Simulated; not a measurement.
Method: DFT PBE, scalar-relativistic, plane waves, PAW.

Settings: cutoff 420 eV, Γ-centred mesh 8×8×8 on the computed 6-atom cell, Gaussian smearing of 0.10 eV; no spin polarisation.

Structure with the computed forces (eV/Å) in the last three columns:

```xyz
6
Lattice="-2.8058 4.4208 4.3265 2.8058 -4.4208 4.3265 2.8926 4.4741 -4.3265" Properties=species:S:1:pos:R:3:forces:R:3 pbc="T T T" pressure_GPa=-1.75
Ba    0.0103    2.1954    3.9090   -0.0330    0.0890   -0.0730
Ba    2.8595    2.2221    0.4175   -0.0330    0.0890    0.0730
In   -0.0268    5.1813    1.2473    0.1430   -0.4450    0.3330
In    2.9309   -0.6789    2.8331   -0.1100    0.3550    0.2780
In    2.9743    3.7685   -2.8331   -0.1100    0.3550   -0.2780
In   -0.0703    0.7339    7.4058    0.1430   -0.4450   -0.3330
```

Stress tensor (GPa, compression positive):

```
-2.60 -0.62  0.00
-0.62 -1.12  0.00
 0.00  0.00 -1.54
```

Time and hardware: the PBE single point behind this (6 atoms in its input) took 2 min of wall time on one thread (processor not recorded). The program was a development build.
